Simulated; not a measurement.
A run of the program is set up as follows.

The input input:

```
crystal:
  lattice:
    - [3.560595159, 0.0, 0.0]
    - [-1.7802975795, 3.0835658603, 0.0]
    - [0.0, 0.0, 17.38239018]
  atoms:
    - { symbol: W, position: [0.0, 0.0, 0.0] }
    - { symbol: Te, position: [0.3333333333, 0.6666666667, 0.10316687] }
    - { symbol: Te, position: [0.3333333333, 0.6666666667, 0.89683313] }
hamiltonian:
  xc: { exchange: pbe, correlation: pbe, exx: { coeff: 0.4, omega: 0.2 } }
  pseudopotentials: { kind: paw }
kpoints:
  mp_grid: { grid: [5, 5, 1] }
scf:
  occupations: { method: fermi_dirac, width: 0.05 }
output:
  forces: true
  stress: true
  eigenvalues: true
  write_density: true
  write_potential: true
  elf: true
  volumetric_format: npy
```

Q: What does it give for the band gap on the k mesh?

A: 2.40 eV, indirect (least direct gap 2.49 eV).

Q: Estimate the largest force.

A: 0.515 eV/Å.

Forces in eV/Å, atoms in the order of the input:
```
W    0.000  0.000  0.000
Te   0.000  0.000 -0.515
Te   0.000  0.000  0.515
```

Caveat: odd divisions of the mesh miss points on the zone boundary, where band edges often lie, so the gap on the mesh can be too wide; spin-orbit coupling is left out, which moves the levels of the heavy elements; the PAW data sets come from PBE, with cores solved anew for the run's functional, which leaves a small shift of forces and pressure.

A run of the calculation behind this (3 atoms in its input) took 63 s (wall time) on 2 threads of Intel Xeon Platinum 8375C (Ice Lake), with a peak memory of 1.5 GiB. The command was `dft run input.yaml --threads 2 --pin off --max-ram 5632MiB --backend cpu --events-out ev --progress --plain --runs-dir out`. The host was shared with other jobs. The program was a development build.
